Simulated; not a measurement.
Al2O3:

```
Al O
1.0
     2.39880    1.38495    4.46271
    -2.39880    1.38495    4.46271
     0.00000   -2.76990    4.46271
Al O
4 6
Direct
  0.69320 0.69320 0.69320
  0.30680 0.30680 0.30680
  0.50000 0.50000 0.50000
  0.00000 0.00000 0.00000
  0.10797 0.39604 0.72036
  0.27964 0.89203 0.60396
  0.60396 0.27964 0.89203
  0.39604 0.72036 0.10797
  0.72036 0.10797 0.39604
  0.89203 0.60396 0.27964
```

Measurements of this composition are mostly on another form, of space group No. 167.

```yaml
Program: an electronic-structure code
Task: relaxation of cell and atoms
Functional: PBE
Potentials_or_basis: SSSP efficiency PAW
Cutoff: 680 eV
Density_cutoff: 6803 eV
k_mesh: 7 × 7 × 7
Occupations: fermi-dirac, width 0.05 eV
Spin: no spin polarisation
```

At the start: volume 8.90 Å³/atom.

Task: How do energy, volume and symmetry change on relaxing?

Result: It ends after 6 steps and the volume is 9.24 Å³/atom (+3.9 %); space group R-3 (No. 148, to 0.05 Å).

The path:
| step | energy change (eV) | largest force (eV/Å) | volume (Å³) |
| --- | --- | --- | --- |
| 1 | 0.0000 | 0.2709 | 88.96 |
| 2 | -0.0595 | 0.1496 | 90.38 |
| 3 | -0.0890 | 0.0255 | 92.29 |
| 4 | -0.0891 | 0.0141 | 92.39 |
| 5 | -0.0891 | 0.0098 | 92.40 |
| 6 | -0.0902 | 0.0098 | 92.40 |

Final structure:
```
CELL_PARAMETERS angstrom
2.42720 1.40135 4.52748
-2.42720 1.40135 4.52748
0.00000 -2.80269 4.52748
ATOMIC_POSITIONS crystal
Al 0.69299 0.69299 0.69299
Al 0.30701 0.30701 0.30701
Al 0.50000 0.50000 0.50000
Al 0.00000 0.00000 0.00000
O 0.10789 0.39610 0.72029
O 0.27971 0.89211 0.60390
O 0.60390 0.27971 0.89211
O 0.39610 0.72029 0.10789
O 0.72029 0.10789 0.39610
O 0.89211 0.60390 0.27971
```

Caveat: the plane-wave basis is chosen anew once the cell has moved, so the energies of steps on either side of that aren't comparable.

The PBE cell relaxation behind this (10 atoms in its input) took 35 s (wall time) on 4 threads of Arm Neoverse V2, with a peak memory of 0.98 GiB. Launch command: `dft run input.yaml --threads 4 --pin off --max-ram 11264MiB --backend cpu --events-out ev --progress --plain --runs-dir out`. The host was shared, so the time is rough. The program was a development build.
